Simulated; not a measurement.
I need an SCF with some post-processing of K₂HfF₆, space group Fm-3m. Use the program's Python interface. Level of theory: LDA, PAW, cutoff 550 eV, 3×3×3 k-points, fixed occupations.

```xyz
9
Lattice="0.0000 4.3800 4.3800 4.3800 0.0000 4.3800 4.3800 4.3800 0.0000" Properties=species:S:1:pos:R:3 pbc="T T T"
K     2.1900    2.1900    2.1900
K     6.5699    6.5699    6.5699
Hf    0.0000    0.0000    0.0000
F     4.3800    6.7569    4.3800
F     4.3800    4.3800    2.0030
F     4.3800    4.3800    6.7569
F     4.3800    2.0030    4.3800
F     6.7569    4.3800    4.3800
F     2.0030    4.3800    4.3800
```

`run_report.py`:
```python
'''One SCF of K2HfF6 and its post-processing.'''

from collections import Counter
from pathlib import Path
import sys
import warnings

import dft as az
import numpy as np
from pymatgen.core import Lattice, Structure
from pymatgen.core import Structure
from pymatgen.io.ase import AseAtomsAdaptor
from scipy.ndimage import map_coordinates

warnings.simplefilter('ignore', az.DeckWarning)

pmg_structure = Structure(
    Lattice([(0.0, 4.37996, 4.37996), (4.37996, 0.0, 4.37996), (4.37996, 4.37996, 0.0)]),
    ['K', 'K', 'Hf', 'F', 'F', 'F', 'F', 'F', 'F'],
    [
        (0.25, 0.25, 0.25),
        (0.75, 0.75, 0.75),
        (0.0, 0.0, 0.0),
        (0.77134, 0.22866, 0.77134),
        (0.22866, 0.22866, 0.77134),
        (0.77134, 0.77134, 0.22866),
        (0.22866, 0.77134, 0.22866),
        (0.22866, 0.77134, 0.77134),
        (0.77134, 0.22866, 0.22866),
    ],
)
structure = az.Crystal.from_ase(AseAtomsAdaptor.get_atoms(pmg_structure))

base = (
    structure.calculation()
    .kpoints(3, 3, 3)
    .occupations('fixed')
    .basis(550)
    .pseudopotentials('paw')
    .functional('lda')
    .potential_components()
    .populations()
    .band_table()
    .density()
)
try:
    result = base.run(threads=1)
except az.NonConvergedError as error:
    sys.exit(f'no convergence: {error}')
except az.RefusalError as error:
    sys.exit(f'input refused: {error}')
summary = result.report

energy = summary['free_energy_ev']
print('K2HfF6: {:.6f} eV = {:.6f} Ry = {:.6f} Ha'.format(energy, energy / 13.605693, energy / 27.211386))
print('Fermi level {:.4f} eV, {} k-points, {} symmetry operations'.format(summary['fermi_energy_ev'], summary['n_kpoints'], summary['n_symmetry_ops']))

for term in (az.EnergyTerm.SMEARING, az.EnergyTerm.DISPERSION):
    print(f'F without {term.name.lower()}: {az.free_energy_without(summary, term):.5f} eV')

folder = Path(result.write_results('parts'))
text = (folder / 'v_comp_z.tsv').read_text().splitlines()
rows = np.array([line.split() for line in text if not line.startswith('#')], dtype=float)
print(text[0])
print(np.array2string(rows[:: max(len(rows) // 12, 1)], precision=3, suppress_small=True))

files = Path(result.write_results('tables'))
print((files / 'populations.tsv').read_text())

# band edges over the mesh points; the true edges can lie between them
levels = np.array(summary['eigenvalues_ev'])
filled = round(summary['n_electrons'] / 2)
top, bottom = levels[:, filled - 1], levels[:, filled]
print('top of band', filled, 'at k =', summary['kpoints_frac'][top.argmax()], f'{top.max():.4f} eV')
print('bottom of band', filled + 1, 'at k =', summary['kpoints_frac'][bottom.argmin()], f'{bottom.min():.4f} eV')
print(f'gap by band count {bottom.min() - top.max():.3f} eV, least direct gap {(bottom - top).min():.3f} eV')

final = Structure(result.lattice.cell_ang, [s.symbol for s in result.lattice.sites], [s.position_frac for s in result.lattice.sites])
# smooth valence density along the shortest bond of atom 0
rho = result.density()
total = sum(channel.density_e_per_ang3 for channel in rho.channels[:2])
grid_cell = np.asarray(rho.fft_grid_basis) @ result.lattice.cell_ang
partner = min(final.get_neighbors(final[0], 5.0), key=lambda n: n.nn_distance)
line = np.linspace(final[0].coords, partner.coords, 9)
points = (line @ np.linalg.inv(grid_cell)) * rho.dims
values = map_coordinates(total, points.T, order=3, mode='grid-wrap')
print(f'from {final[0].specie} to {partner.specie}, {partner.nn_distance:.3f} A')
for t, value in zip(np.linspace(0, partner.nn_distance, 9), values):
    print(f'{t:7.3f} A  {value:9.4f} e/A^3')

# first shell of each atom, within 15 % of its shortest distance
shortest = {}
for site, neighbours in zip(final, final.get_all_neighbors(5.0)):
    for other in neighbours:
        pair = '-'.join(sorted((site.specie.symbol, other.specie.symbol)))
        shortest[pair] = min(shortest.get(pair, 9e9), other.nn_distance)
for pair, distance in sorted(shortest.items(), key=lambda item: item[1]):
    print(f'shortest {pair:6s} {distance:.4f} A')
```

```console
$ python run_report.py
K2HfF6: -23245.094470 eV = -1708.482947 Ry = -854.241473 Ha
Fermi level 0.4014 eV, 4 k-points, 48 symmetry operations
F without smearing: -23245.09447 eV
F without dispersion: -23245.09447 eV
# z_ang	v_loc[eV]	v_h[eV]	v_xc[eV]
[[  0.    -29.096  32.048  -8.204]
 [  0.516 -24.774  27.845  -8.886]
 [  1.032 -21.654  21.645 -10.663]
 [  1.549  -9.537   8.966 -11.144]
 [  2.065  19.987 -15.626  -9.072]
 [  2.581  44.695 -36.677  -6.252]
 [  3.097  52.959 -44.356  -5.011]
 [  3.613  44.695 -36.677  -6.252]
 [  4.129  19.987 -15.626  -9.072]
 [  4.646  -9.537   8.966 -11.144]
 [  5.162 -21.654  21.645 -10.663]
 [  5.678 -24.774  27.845  -8.886]]
# site	symbol	l	j	q
# orbitals = lowdin
# n_electrons = 86.000000
# spilling = 0.003103
0	K	0_3S	-	1.989006
0	K	0_4S	-	0.179724
0	K	1_3P	-	5.983047
1	K	0_3S	-	1.989006
1	K	0_4S	-	0.179724
1	K	1_3P	-	5.983047
2	Hf	0_5S	-	1.972575
2	Hf	0_6S	-	0.374251
2	Hf	1_5P	-	5.993379
2	Hf	2_5D	-	2.101938
2	Hf	3_4F	-	13.999017
3	F	0_2S	-	1.886515
3	F	1_2P	-	5.611556
4	F	0_2S	-	1.886515
4	F	1_2P	-	5.611556
5	F	0_2S	-	1.886515
5	F	1_2P	-	5.611556
6	F	0_2S	-	1.886515
6	F	1_2P	-	5.611556
7	F	0_2S	-	1.886515
7	F	1_2P	-	5.611556
8	F	0_2S	-	1.886515
8	F	1_2P	-	5.611556

top of band 43 at k = [0.0, 0.0, 0.0] 0.4014 eV
bottom of band 44 at k = [0.0, 0.0, 0.0] 6.9539 eV
gap by band count 6.552 eV, least direct gap 6.552 eV
from K to F, 3.103 A
  0.000 A     4.1728 e/A^3
  0.388 A     3.8521 e/A^3
  0.776 A     1.2761 e/A^3
  1.164 A     0.1795 e/A^3
  1.551 A     0.0439 e/A^3
  1.939 A     0.1125 e/A^3
  2.327 A     0.7464 e/A^3
  2.715 A     6.2668 e/A^3
  3.103 A    14.0097 e/A^3
shortest F-Hf   2.0030 A
shortest F-F    2.8327 A
shortest F-K    3.1027 A
shortest Hf-K   3.7932 A
shortest K-K    4.3800 A
```

Absolute energies stand on the zero of these potentials, so only differences at equal settings mean something. A total without «per atom» is that of the cell as typed. The run is spin-unpolarised. Along an axis with an odd division the mesh misses the point at one half; a gap read on a finite mesh is an upper bound on this functional's gap. Semilocal gaps usually lie well under measured ones. The Fermi level of a run with fixed occupations marks the highest occupied state on its mesh, not mid-gap. The zero of the levels is a convention of the potentials, so an absolute Fermi energy is no work function. Densities and potentials on the grid are those of the valence electrons, and inside the cores they hang on the potentials used. This cell is a computed structure, which may not be the phase found in nature. Gaps and levels are Kohn-Sham values on a finite set of k-points, without spin-orbit coupling. Wall time of the script: 4.5 s on 1 thread of Arm Neoverse V1 (shared host), peak memory 0.55 GiB.

(Lines on the test bed's own set-up are left out of the output.)
